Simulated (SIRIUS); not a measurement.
# AlGaP2 (P-4m2) in SIRIUS: a series of runs, part 3 of 4

SIRIUS 7.12.0.

### 6 Equation of state, LDA, 20.79 Å³/atom (volume scaled by 1.02)

Input file sirius.json:

```json
{
  "control": {
    "processing_unit": "cpu",
    "std_evp_solver_name": "lapack",
    "gen_evp_solver_name": "lapack",
    "verbosity": 2,
    "print_forces": false,
    "ortho_rf": true,
    "use_second_variation": true,
    "rmt_max": 3.0,
    "num_bands_to_print": 24,
    "save_wf": true
  },
  "parameters": {
    "electronic_structure_method": "full_potential_lapwlo",
    "xc_functionals": ["XC_LDA_X", "XC_LDA_C_PW"],
    "core_relativity": "dirac",
    "valence_relativity": "iora",
    "num_fv_states": 38,
    "smearing": "fermi_dirac",
    "smearing_width": 0.0018374661,
    "pw_cutoff": 20,
    "gk_cutoff": 3.82,
    "lmax_apw": 10,
    "lmax_rho": 8,
    "lmax_pot": 8,
    "num_mag_dims": 0,
    "auto_rmt": 0,
    "ngridk": [7, 7, 5],
    "shiftk": [0, 0, 0],
    "num_dft_iter": 80,
    "energy_tol": 1e-07,
    "density_tol": 1e-05,
    "use_symmetry": true
  },
  "settings": {"tol_ne": 1e-10},
  "iterative_solver": {"type": "exact"},
  "mixer": {"type": "anderson", "beta": 0.5, "max_history": 8},
  "unit_cell": {
    "lattice_vectors": [[7.3530989108, 0.0, 0.0], [0.0, 7.3530989108, 0.0], [0.0, 0.0, 10.3778821212]],
    "atom_types": ["Al", "Ga", "P"],
    "atom_files": {"Al": "Al.json", "Ga": "Ga.json", "P": "P.json"},
    "atoms": {"Al": [[0.5, 0.5, 0.5]], "Ga": [[0.0, 0.0, 0.0]], "P": [[0.5, 0.0, 0.7496088], [0.0, 0.5, 0.2503912]]}
  }
}
```

Input file Al.json:

```json
{
  "name": "aluminium",
  "symbol": "Al",
  "number": 13,
  "mass": 26.9815386,
  "rmin": 1e-06,
  "rmt": 2.11,
  "nrmt": 800,
  "rinf": 20.43,
  "core": "1s",
  "valence": [
    {"basis": [{"enu": -0.03, "dme": 0, "n": 0, "auto": 0}, {"enu": -0.03, "dme": 1, "n": 0, "auto": 0}]},
    {"l": 0, "n": 1, "basis": [{"enu": 0.0273, "dme": 0, "n": 0, "auto": 0}]},
    {"l": 1, "n": 2, "basis": [{"enu": 0.07, "dme": 0, "n": 0, "auto": 0}]},
    {"l": 2, "n": 3, "basis": [{"enu": 0.07, "dme": 0, "n": 0, "auto": 0}]},
    {"l": 3, "n": 4, "basis": [{"enu": 0.07, "dme": 0, "n": 0, "auto": 0}]}
  ],
  "lo": [
    {
      "l": 0,
      "basis": [{"enu": 0.0273, "dme": 0, "n": 0, "auto": 0}, {"enu": 0.0273, "dme": 1, "n": 0, "auto": 0}]
    },
    {
      "l": 0,
      "basis": [{"enu": -3.775, "dme": 0, "n": 2, "auto": 1}, {"enu": -3.775, "dme": 1, "n": 2, "auto": 1}]
    },
    {
      "l": 0,
      "basis": [{"enu": -3.775, "dme": 1, "n": 2, "auto": 1}, {"enu": 0.0273, "dme": 0, "n": 0, "auto": 0}]
    },
    {
      "l": 0,
      "basis": [{"enu": 0.0273, "dme": 0, "n": 0, "auto": 0}, {"enu": 3.6212, "dme": 0, "n": 0, "auto": 0}]
    },
    {"l": 1, "basis": [{"enu": 0.07, "dme": 0, "n": 0, "auto": 0}, {"enu": 0.07, "dme": 1, "n": 0, "auto": 0}]},
    {
      "l": 1,
      "basis": [{"enu": -2.3897, "dme": 0, "n": 2, "auto": 1}, {"enu": -2.3897, "dme": 1, "n": 2, "auto": 1}]
    },
    {
      "l": 1,
      "basis": [{"enu": -2.3897, "dme": 1, "n": 2, "auto": 1}, {"enu": 0.07, "dme": 0, "n": 0, "auto": 0}]
    },
    {"l": 1, "basis": [{"enu": 0.07, "dme": 0, "n": 0, "auto": 0}, {"enu": 4.2029, "dme": 0, "n": 0, "auto": 0}]},
    {"l": 2, "basis": [{"enu": 0.07, "dme": 0, "n": 0, "auto": 0}, {"enu": 0.07, "dme": 1, "n": 0, "auto": 0}]},
    {"l": 2, "basis": [{"enu": 0.07, "dme": 1, "n": 0, "auto": 0}, {"enu": 0.07, "dme": 2, "n": 0, "auto": 0}]},
    {"l": 2, "basis": [{"enu": 0.07, "dme": 0, "n": 0, "auto": 0}, {"enu": 3.574, "dme": 0, "n": 0, "auto": 0}]},
    {"l": 3, "basis": [{"enu": 0.07, "dme": 0, "n": 0, "auto": 0}, {"enu": 0.07, "dme": 1, "n": 0, "auto": 0}]}
  ],
  "free_atom": [... radial grid and density of the free atom, the start of the SCF ...]
}
```

Input file Ga.json:

```json
{
  "name": "gallium",
  "symbol": "Ga",
  "number": 31,
  "mass": 69.723,
  "rmin": 1e-06,
  "rmt": 2.2,
  "nrmt": 800,
  "rinf": 19.67,
  "core": "1s2s2p",
  "valence": [
    {"basis": [{"enu": -0.03, "dme": 0, "n": 0, "auto": 0}, {"enu": -0.03, "dme": 1, "n": 0, "auto": 0}]},
    {"l": 0, "n": 1, "basis": [{"enu": 0.0021, "dme": 0, "n": 0, "auto": 0}]},
    {"l": 1, "n": 2, "basis": [{"enu": 0.07, "dme": 0, "n": 0, "auto": 0}]},
    {"l": 2, "n": 3, "basis": [{"enu": 0.07, "dme": 0, "n": 0, "auto": 0}]},
[... 27 lines left out ...]
    },
    {"l": 1, "basis": [{"enu": 0.07, "dme": 0, "n": 0, "auto": 0}, {"enu": 3.8717, "dme": 0, "n": 0, "auto": 0}]},
    {"l": 2, "basis": [{"enu": 0.07, "dme": 0, "n": 0, "auto": 0}, {"enu": 0.07, "dme": 1, "n": 0, "auto": 0}]},
    {
      "l": 2,
      "basis": [{"enu": -0.5441, "dme": 0, "n": 3, "auto": 1}, {"enu": -0.5441, "dme": 1, "n": 3, "auto": 1}]
    },
    {
      "l": 2,
      "basis": [{"enu": -0.5441, "dme": 1, "n": 3, "auto": 1}, {"enu": 0.07, "dme": 0, "n": 0, "auto": 0}]
    },
    {"l": 2, "basis": [{"enu": 0.07, "dme": 0, "n": 0, "auto": 0}, {"enu": 4.3675, "dme": 0, "n": 0, "auto": 0}]},
    {"l": 3, "basis": [{"enu": 0.07, "dme": 0, "n": 0, "auto": 0}, {"enu": 0.07, "dme": 1, "n": 0, "auto": 0}]},
    {"l": 3, "basis": [{"enu": 0.07, "dme": 0, "n": 0, "auto": 0}, {"enu": 3.665, "dme": 0, "n": 0, "auto": 0}]}
  ],
  "free_atom": [... radial grid and density of the free atom, the start of the SCF ...]
}
```

Input file P.json:

```json
{
  "name": "phosphorus",
  "symbol": "P",
  "number": 15,
  "mass": 30.973762,
  "rmin": 1e-06,
  "rmt": 2.11,
  "nrmt": 800,
  "rinf": 15.16,
  "core": "1s",
  "valence": [
    {"basis": [{"enu": -0.03, "dme": 0, "n": 0, "auto": 0}, {"enu": -0.03, "dme": 1, "n": 0, "auto": 0}]},
    {"l": 0, "n": 1, "basis": [{"enu": -0.0345, "dme": 0, "n": 0, "auto": 0}]},
    {"l": 1, "n": 2, "basis": [{"enu": 0.07, "dme": 0, "n": 0, "auto": 0}]},
    {"l": 2, "n": 3, "basis": [{"enu": 0.07, "dme": 0, "n": 0, "auto": 0}]},
    {"l": 3, "n": 4, "basis": [{"enu": 0.07, "dme": 0, "n": 0, "auto": 0}]}
  ],
  "lo": [
    {
      "l": 0,
      "basis": [{"enu": -0.0345, "dme": 0, "n": 0, "auto": 0}, {"enu": -0.0345, "dme": 1, "n": 0, "auto": 0}]
    },
    {
      "l": 0,
      "basis": [{"enu": -0.0345, "dme": 1, "n": 0, "auto": 0}, {"enu": -0.0345, "dme": 2, "n": 0, "auto": 0}]
    },
    {
      "l": 0,
      "basis": [{"enu": -6.0806, "dme": 0, "n": 2, "auto": 1}, {"enu": -6.0806, "dme": 1, "n": 2, "auto": 1}]
    },
    {
      "l": 0,
      "basis": [{"enu": -0.0345, "dme": 0, "n": 0, "auto": 0}, {"enu": 2.6609, "dme": 0, "n": 0, "auto": 0}]
    },
    {"l": 1, "basis": [{"enu": 0.07, "dme": 0, "n": 0, "auto": 0}, {"enu": 0.07, "dme": 1, "n": 0, "auto": 0}]},
    {
      "l": 1,
      "basis": [{"enu": -4.2988, "dme": 0, "n": 2, "auto": 1}, {"enu": -4.2988, "dme": 1, "n": 2, "auto": 1}]
    },
    {
      "l": 1,
      "basis": [{"enu": -4.2988, "dme": 1, "n": 2, "auto": 1}, {"enu": 0.07, "dme": 0, "n": 0, "auto": 0}]
    },
    {"l": 1, "basis": [{"enu": 0.07, "dme": 0, "n": 0, "auto": 0}, {"enu": 4.2029, "dme": 0, "n": 0, "auto": 0}]},
    {"l": 2, "basis": [{"enu": 0.07, "dme": 0, "n": 0, "auto": 0}, {"enu": 0.07, "dme": 1, "n": 0, "auto": 0}]},
    {"l": 2, "basis": [{"enu": 0.07, "dme": 1, "n": 0, "auto": 0}, {"enu": 0.07, "dme": 2, "n": 0, "auto": 0}]},
    {"l": 2, "basis": [{"enu": 0.07, "dme": 0, "n": 0, "auto": 0}, {"enu": 3.574, "dme": 0, "n": 0, "auto": 0}]},
    {"l": 3, "basis": [{"enu": 0.07, "dme": 0, "n": 0, "auto": 0}, {"enu": 0.07, "dme": 1, "n": 0, "auto": 0}]}
  ],
  "free_atom": [... radial grid and density of the free atom, the start of the SCF ...]
}
```

Input file sirius_start.json:

```json
{
  "control": {
    "processing_unit": "cpu",
    "std_evp_solver_name": "lapack",
    "gen_evp_solver_name": "lapack",
    "verbosity": 1,
    "print_forces": false,
    "ortho_rf": true,
    "use_second_variation": true,
    "rmt_max": 3.0,
    "num_bands_to_print": 24,
    "save_wf": false
  },
  "parameters": {
    "electronic_structure_method": "full_potential_lapwlo",
    "xc_functionals": ["XC_LDA_X", "XC_LDA_C_PW"],
    "core_relativity": "dirac",
    "valence_relativity": "iora",
    "num_fv_states": 38,
    "smearing": "fermi_dirac",
    "smearing_width": 0.0055123983,
    "pw_cutoff": 20,
    "gk_cutoff": 3.05,
    "lmax_apw": 10,
    "lmax_rho": 8,
    "lmax_pot": 8,
    "num_mag_dims": 0,
    "auto_rmt": 0,
    "ngridk": [3, 3, 2],
    "shiftk": [0, 0, 0],
    "num_dft_iter": 30,
    "energy_tol": 0.01,
    "density_tol": 0.05,
    "use_symmetry": true
  },
  "settings": {"tol_ne": 1e-10},
  "iterative_solver": {"type": "exact"},
  "mixer": {"type": "anderson", "beta": 0.5, "max_history": 8},
  "unit_cell": {
    "lattice_vectors": [[7.3530989108, 0.0, 0.0], [0.0, 7.3530989108, 0.0], [0.0, 0.0, 10.3778821212]],
    "atom_types": ["Al", "Ga", "P"],
    "atom_files": {"Al": "Al.json", "Ga": "Ga.json", "P": "P.json"},
    "atoms": {"Al": [[0.5, 0.5, 0.5]], "Ga": [[0.0, 0.0, 0.0]], "P": [[0.5, 0.0, 0.7496088], [0.0, 0.5, 0.2503912]]}
  }
}
```

Potentials or basis: all-electron FP-LAPW, apw+lo standard.

Run with:

```bash
> OMP_NUM_THREADS=1 sirius.scf --input=sirius_start.json --output=start.json
> OMP_NUM_THREADS=1 sirius.scf --input=sirius.json --output=output.json --task=1
```

Wall time 3.4 min (1 thread of Arm Neoverse V1, shared host); peak memory 0.77 GiB.

The run converged. Its results:

* Free energy: -77969.6978 eV
* Band gap on the k mesh: 1.51 eV, indirect (least direct gap 1.58 eV)
* All electrons inside the program's atomic spheres: Ga 29.31; P 13.14; Al 11.11 (radii Al 2.11, Ga 2.2, P 2.11 bohr)

Caveat: an odd mesh through Γ misses points on the zone boundary, where band edges often lie.

### 7 Equation of state, LDA, 21.19 Å³/atom (volume scaled by 1.04)

sirius.json: that of step 6 with these lines changed.

```diff
@@ -39,3 +39,3 @@
   "unit_cell": {
-    "lattice_vectors": [[7.3530989108, 0.0, 0.0], [0.0, 7.3530989108, 0.0], [0.0, 0.0, 10.3778821212]],
+    "lattice_vectors": [[7.4008476442, 0.0, 0.0], [0.0, 7.4008476442, 0.0], [0.0, 0.0, 10.4452728546]],
     "atom_types": ["Al", "Ga", "P"],
```

Input file Al.json:

```json
{
  "name": "aluminium",
  "symbol": "Al",
  "number": 13,
  "mass": 26.9815386,
  "rmin": 1e-06,
  "rmt": 2.11,
  "nrmt": 800,
  "rinf": 20.43,
  "core": "1s",
  "valence": [
    {"basis": [{"enu": -0.04, "dme": 0, "n": 0, "auto": 0}, {"enu": -0.04, "dme": 1, "n": 0, "auto": 0}]},
    {"l": 0, "n": 1, "basis": [{"enu": 0.0173, "dme": 0, "n": 0, "auto": 0}]},
    {"l": 1, "n": 2, "basis": [{"enu": 0.06, "dme": 0, "n": 0, "auto": 0}]},
    {"l": 2, "n": 3, "basis": [{"enu": 0.06, "dme": 0, "n": 0, "auto": 0}]},
    {"l": 3, "n": 4, "basis": [{"enu": 0.06, "dme": 0, "n": 0, "auto": 0}]}
  ],
  "lo": [
    {
      "l": 0,
      "basis": [{"enu": 0.0173, "dme": 0, "n": 0, "auto": 0}, {"enu": 0.0173, "dme": 1, "n": 0, "auto": 0}]
    },
    {
      "l": 0,
      "basis": [{"enu": -3.785, "dme": 0, "n": 2, "auto": 1}, {"enu": -3.785, "dme": 1, "n": 2, "auto": 1}]
    },
    {
      "l": 0,
      "basis": [{"enu": -3.785, "dme": 1, "n": 2, "auto": 1}, {"enu": 0.0173, "dme": 0, "n": 0, "auto": 0}]
    },
    {
      "l": 0,
      "basis": [{"enu": 0.0173, "dme": 0, "n": 0, "auto": 0}, {"enu": 3.6112, "dme": 0, "n": 0, "auto": 0}]
    },
    {"l": 1, "basis": [{"enu": 0.06, "dme": 0, "n": 0, "auto": 0}, {"enu": 0.06, "dme": 1, "n": 0, "auto": 0}]},
    {
      "l": 1,
      "basis": [{"enu": -2.3997, "dme": 0, "n": 2, "auto": 1}, {"enu": -2.3997, "dme": 1, "n": 2, "auto": 1}]
    },
    {
      "l": 1,
      "basis": [{"enu": -2.3997, "dme": 1, "n": 2, "auto": 1}, {"enu": 0.06, "dme": 0, "n": 0, "auto": 0}]
    },
    {"l": 1, "basis": [{"enu": 0.06, "dme": 0, "n": 0, "auto": 0}, {"enu": 4.1929, "dme": 0, "n": 0, "auto": 0}]},
    {"l": 2, "basis": [{"enu": 0.06, "dme": 0, "n": 0, "auto": 0}, {"enu": 0.06, "dme": 1, "n": 0, "auto": 0}]},
    {"l": 2, "basis": [{"enu": 0.06, "dme": 1, "n": 0, "auto": 0}, {"enu": 0.06, "dme": 2, "n": 0, "auto": 0}]},
    {"l": 2, "basis": [{"enu": 0.06, "dme": 0, "n": 0, "auto": 0}, {"enu": 3.564, "dme": 0, "n": 0, "auto": 0}]},
    {"l": 3, "basis": [{"enu": 0.06, "dme": 0, "n": 0, "auto": 0}, {"enu": 0.06, "dme": 1, "n": 0, "auto": 0}]}
  ],
  "free_atom": [... radial grid and density of the free atom, the start of the SCF ...]
}
```

Input file Ga.json:

```json
{
  "name": "gallium",
  "symbol": "Ga",
  "number": 31,
  "mass": 69.723,
  "rmin": 1e-06,
  "rmt": 2.2,
  "nrmt": 800,
  "rinf": 19.67,
  "core": "1s2s2p",
  "valence": [
    {"basis": [{"enu": -0.04, "dme": 0, "n": 0, "auto": 0}, {"enu": -0.04, "dme": 1, "n": 0, "auto": 0}]},
    {"l": 0, "n": 1, "basis": [{"enu": -0.0079, "dme": 0, "n": 0, "auto": 0}]},
    {"l": 1, "n": 2, "basis": [{"enu": 0.06, "dme": 0, "n": 0, "auto": 0}]},
[... 20 lines left out ...]
    {"l": 1, "basis": [{"enu": 0.06, "dme": 0, "n": 0, "auto": 0}, {"enu": 0.06, "dme": 1, "n": 0, "auto": 0}]},
[... 5 lines left out ...]
      "l": 1,
      "basis": [{"enu": -3.4608, "dme": 1, "n": 3, "auto": 1}, {"enu": 0.06, "dme": 0, "n": 0, "auto": 0}]
    },
    {"l": 1, "basis": [{"enu": 0.06, "dme": 0, "n": 0, "auto": 0}, {"enu": 3.8617, "dme": 0, "n": 0, "auto": 0}]},
    {"l": 2, "basis": [{"enu": 0.06, "dme": 0, "n": 0, "auto": 0}, {"enu": 0.06, "dme": 1, "n": 0, "auto": 0}]},
    {
      "l": 2,
      "basis": [{"enu": -0.5541, "dme": 0, "n": 3, "auto": 1}, {"enu": -0.5541, "dme": 1, "n": 3, "auto": 1}]
    },
    {
      "l": 2,
      "basis": [{"enu": -0.5541, "dme": 1, "n": 3, "auto": 1}, {"enu": 0.06, "dme": 0, "n": 0, "auto": 0}]
    },
    {"l": 2, "basis": [{"enu": 0.06, "dme": 0, "n": 0, "auto": 0}, {"enu": 4.3575, "dme": 0, "n": 0, "auto": 0}]},
    {"l": 3, "basis": [{"enu": 0.06, "dme": 0, "n": 0, "auto": 0}, {"enu": 0.06, "dme": 1, "n": 0, "auto": 0}]},
    {"l": 3, "basis": [{"enu": 0.06, "dme": 0, "n": 0, "auto": 0}, {"enu": 3.655, "dme": 0, "n": 0, "auto": 0}]}
  ],
  "free_atom": [... radial grid and density of the free atom, the start of the SCF ...]
}
```

Input file P.json:

```json
{
  "name": "phosphorus",
  "symbol": "P",
  "number": 15,
  "mass": 30.973762,
  "rmin": 1e-06,
  "rmt": 2.11,
  "nrmt": 800,
  "rinf": 15.16,
  "core": "1s",
  "valence": [
    {"basis": [{"enu": -0.04, "dme": 0, "n": 0, "auto": 0}, {"enu": -0.04, "dme": 1, "n": 0, "auto": 0}]},
    {"l": 0, "n": 1, "basis": [{"enu": -0.0445, "dme": 0, "n": 0, "auto": 0}]},
    {"l": 1, "n": 2, "basis": [{"enu": 0.06, "dme": 0, "n": 0, "auto": 0}]},
    {"l": 2, "n": 3, "basis": [{"enu": 0.06, "dme": 0, "n": 0, "auto": 0}]},
    {"l": 3, "n": 4, "basis": [{"enu": 0.06, "dme": 0, "n": 0, "auto": 0}]}
  ],
  "lo": [
    {
      "l": 0,
      "basis": [{"enu": -0.0445, "dme": 0, "n": 0, "auto": 0}, {"enu": -0.0445, "dme": 1, "n": 0, "auto": 0}]
    },
    {
      "l": 0,
      "basis": [{"enu": -0.0445, "dme": 1, "n": 0, "auto": 0}, {"enu": -0.0445, "dme": 2, "n": 0, "auto": 0}]
    },
    {
      "l": 0,
      "basis": [{"enu": -6.0906, "dme": 0, "n": 2, "auto": 1}, {"enu": -6.0906, "dme": 1, "n": 2, "auto": 1}]
    },
    {
      "l": 0,
      "basis": [{"enu": -0.0445, "dme": 0, "n": 0, "auto": 0}, {"enu": 2.6509, "dme": 0, "n": 0, "auto": 0}]
    },
    {"l": 1, "basis": [{"enu": 0.06, "dme": 0, "n": 0, "auto": 0}, {"enu": 0.06, "dme": 1, "n": 0, "auto": 0}]},
    {
      "l": 1,
      "basis": [{"enu": -4.3088, "dme": 0, "n": 2, "auto": 1}, {"enu": -4.3088, "dme": 1, "n": 2, "auto": 1}]
    },
    {
      "l": 1,
      "basis": [{"enu": -4.3088, "dme": 1, "n": 2, "auto": 1}, {"enu": 0.06, "dme": 0, "n": 0, "auto": 0}]
    },
    {"l": 1, "basis": [{"enu": 0.06, "dme": 0, "n": 0, "auto": 0}, {"enu": 4.1929, "dme": 0, "n": 0, "auto": 0}]},
    {"l": 2, "basis": [{"enu": 0.06, "dme": 0, "n": 0, "auto": 0}, {"enu": 0.06, "dme": 1, "n": 0, "auto": 0}]},
    {"l": 2, "basis": [{"enu": 0.06, "dme": 1, "n": 0, "auto": 0}, {"enu": 0.06, "dme": 2, "n": 0, "auto": 0}]},
    {"l": 2, "basis": [{"enu": 0.06, "dme": 0, "n": 0, "auto": 0}, {"enu": 3.564, "dme": 0, "n": 0, "auto": 0}]},
    {"l": 3, "basis": [{"enu": 0.06, "dme": 0, "n": 0, "auto": 0}, {"enu": 0.06, "dme": 1, "n": 0, "auto": 0}]}
  ],
  "free_atom": [... radial grid and density of the free atom, the start of the SCF ...]
}
```

sirius_start.json: that of step 6 with these lines changed.

```diff
@@ -39,3 +39,3 @@
   "unit_cell": {
-    "lattice_vectors": [[7.3530989108, 0.0, 0.0], [0.0, 7.3530989108, 0.0], [0.0, 0.0, 10.3778821212]],
+    "lattice_vectors": [[7.4008476442, 0.0, 0.0], [0.0, 7.4008476442, 0.0], [0.0, 0.0, 10.4452728546]],
     "atom_types": ["Al", "Ga", "P"],
```

Run with:

```bash
> OMP_NUM_THREADS=1 sirius.scf --input=sirius_start.json --output=start.json
> OMP_NUM_THREADS=1 sirius.scf --input=sirius.json --output=output.json --task=1
```

Run time: 3.5 min. Hardware: 1 thread of Arm Neoverse V1, shared host; peak memory 0.78 GiB.

The run converged. Its results:

```yaml
Free_energy: -77969.6521 eV
Band_gap_on_the_k_mesh: 1.54 eV, indirect (least direct gap 1.59 eV)
All_electrons_inside_the_program's_atomic_spheres: Ga 29.29; P 13.13; Al 11.09 (radii Al 2.11, Ga 2.2, P 2.11 bohr)
```

Caveat: an odd mesh through Γ misses points on the zone boundary, where band edges often lie.

### 8 Equation of state, LDA, 21.60 Å³/atom (volume scaled by 1.06)

sirius.json: that of step 7 with these lines changed.

```diff
@@ -39,3 +39,3 @@
   "unit_cell": {
-    "lattice_vectors": [[7.4008476442, 0.0, 0.0], [0.0, 7.4008476442, 0.0], [0.0, 0.0, 10.4452728546]],
+    "lattice_vectors": [[7.447988072, 0.0, 0.0], [0.0, 7.447988072, 0.0], [0.0, 0.0, 10.5118050486]],
     "atom_types": ["Al", "Ga", "P"],
```

Al.json is that of step 7.

Ga.json is that of step 7.

P.json is that of step 7.

sirius_start.json: that of step 7 with these lines changed.

```diff
@@ -39,3 +39,3 @@
   "unit_cell": {
-    "lattice_vectors": [[7.4008476442, 0.0, 0.0], [0.0, 7.4008476442, 0.0], [0.0, 0.0, 10.4452728546]],
+    "lattice_vectors": [[7.447988072, 0.0, 0.0], [0.0, 7.447988072, 0.0], [0.0, 0.0, 10.5118050486]],
     "atom_types": ["Al", "Ga", "P"],
```

Run with:

```bash
> OMP_NUM_THREADS=1 sirius.scf --input=sirius_start.json --output=start.json
> OMP_NUM_THREADS=1 sirius.scf --input=sirius.json --output=output.json --task=1
```

Run time: 3.7 min. Hardware: 1 thread of Arm Neoverse V1, shared host; peak memory 0.79 GiB.

Results (log left out):

```
Free energy                                       : -77969.5927 eV
Band gap on the k mesh                            : 1.51 eV, direct
All electrons inside the program's atomic spheres : Ga 29.27; P 13.11; Al 11.07 (radii Al 2.11, Ga 2.2, P 2.11 bohr)
```

Caveat: an odd mesh through Γ misses points on the zone boundary, where band edges often lie.

[end of part 3 of 4]
